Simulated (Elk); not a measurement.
Structure from Materials Project entry mp-2163 (possibly hypothetical), not relaxed further.

A run on HoRh: DFT, AM05, all-electron APW+lo, Dirac cores, scalar-relativistic bands (Elk 11.2.3 with local patches). The input:

```
tasks
  0
  110
  115
  15

xctype
  30

rgkmax
  8.0

gmaxvr
  16.0

lmaxapw
  10

lmaxo
  7

lmaxi
  3

nrmtscf
  2.0

nempty
  8

epspot
  1e-06

epsengy
  1e-05

maxscl
  120

hmaxvr
  6.0

lradstp
  4

swidth
  0.003

reducebf
  0.5

spinpol
  .true.

tforce
  .true.

sppath
  './'

avec
  6.39955020781 0.00000000000 0.00000000000
  0.00000000000 6.39955020781 0.00000000000
  0.00000000000 0.00000000000 6.39955020781

atoms
  2
  'Ho.in'
  1
  0.000000000000 0.000000000000 0.000000000000   0.000 0.000 -0.500
  'Rh.in'
  1
  0.500000000000 0.500000000000 0.500000000000   0.000 0.000 0.000

ngridk
  10 10 10
```

Sphere radii set in the species files: Rh 2.46, Ho 2.65 bohr.

Messages:

```
Error(init0): requested spin-polarised run with spin-unpolarised
 exchange-correlation functional
```

Question: Can this result be used?

Answer: No result was made: Error(init0): requested spin-polarised run with spin-unpolarised exchange-correlation functional.

The Elk run behind this (2 atoms in its input) lasted 0.02 s of wall time on one thread (processor not recorded).
